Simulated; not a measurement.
# CsIO3: the band gap up the ladder of functionals

One table from this session's results is given with a row withheld; the runs are named, their logs left out.

Code: an electronic-structure code. PAW datasets, plane waves. Computed at 0 K without zero-point motion; spin polarisation is off.

### The structure to begin with

The cell was relaxed beforehand with r2SCAN.

The symmetry is R3m (No. 160, trigonal); a = 6.629 Å, c = 8.121 Å in the conventional setting, 20.60 Å³ an atom. Near Cs stand 12 O at 3.22–3.47 Å; near I stand 3 O at 1.81 Å; near O stand 1 I at 1.81 Å.

Structure file:

```
CELL_PARAMETERS angstrom
3.31450 1.91363 2.70687
-3.31450 1.91363 2.70687
0.00000 -3.82726 2.70687
ATOMIC_POSITIONS crystal
Cs 0.30356 0.30356 0.30356
I 0.78616 0.78616 0.78616
O 0.82240 0.40267 0.82240
O 0.82240 0.82240 0.40267
O 0.40267 0.82240 0.82240
```

Set-up of the first run:

Contents of input.yaml:

```yaml
crystal:
  lattice:
    - [3.3145020291, 1.9136286387, 2.7068710263]
    - [-3.3145020291, 1.9136286387, 2.7068710263]
    - [0.0, -3.8272572774, 2.7068710264]
  atoms:
    - { symbol: Cs, position: [0.3035642248, 0.3035642248, 0.3035642248] }
    - { symbol: I, position: [0.7861574927, 0.7861574927, 0.7861574927] }
    - { symbol: O, position: [0.8224034778, 0.402671327, 0.8224034778] }
    - { symbol: O, position: [0.8224034778, 0.8224034778, 0.402671327] }
    - { symbol: O, position: [0.402671327, 0.8224034778, 0.8224034778] }
kpoints:
  mp_grid: { grid: [6, 6, 6] }
  band_path:
    path:
      - [[0.0, 0.0, 0.0], [0.5, 0.5, 0.5], [0.500145650952, 0.499854349048, 0.5]]
      - [[0.5, -0.499854349048, 0.499854349048], [0.5, 0.0, 0.0], [0.0, 0.0, 0.0], [0.499927174524, -0.499927174524, 0.0]]
      - [[0.500072825476, 0.0, 0.499927174524], [0.5, 0.0, 0.5], [0.0, 0.0, 0.0]]
    npoints: 10
hamiltonian:
  xc: pbe
scf:
  occupations: { method: fermi_dirac, width: 0.02 }
  n_extra_bands: 5
output:
  forces: true
  stress: true
  eigenvalues: true
```

Steps of the session up to this table: Band structure with PBE; r2SCAN; HSE06; Single point with PBE+SOC; Single point with PBE0; Single point with LDA; G0W0 on PBE; DDH-PBE0; Hartree-Fock.

One of the session's tables, all rows but one given; the rest of the session is left out.

```
                     level  gap (eV)
                       PBE      3.16
                    r2SCAN      3.50
                     HSE06      4.30
                   PBE+SOC      2.98
                      PBE0      5.03
                       LDA      3.07
G0W0@PBE (307 empty bands)         ?
                  DDH-PBE0      5.40
              Hartree-Fock     11.36
```

**Question.** Estimate the row for G0W0@PBE (307 empty bands).

As computed: gap (eV): 5.00. In the column «gap (eV)» it lies between HSE06 (4.30) and PBE0 (5.03).

Meshes: PBE 6×6×6, r2SCAN 6×6×6, HSE06 4×4×4, PBE+SOC 6×6×6, PBE0 4×4×4, LDA 6×6×6, DDH-PBE0 4×4×4, Hartree-Fock 4×4×4

In words: The gap runs from 2.98 eV (PBE+SOC) to 11.36 eV (Hartree-Fock). Against G0W0@PBE, PBE is short by 1.84 eV, at 63 % of it, and r2SCAN 70 %. PBE0 lies 0.73 eV above HSE06, which differs from it by screening the long-range exchange. Hartree-Fock lies above G0W0@PBE by 6.4 eV. G0W0 values are finite-basis, finite-mesh values.

Limits of these values: Warnings in the runs' records: stress exchange threshold loose, stress scf threshold loose.
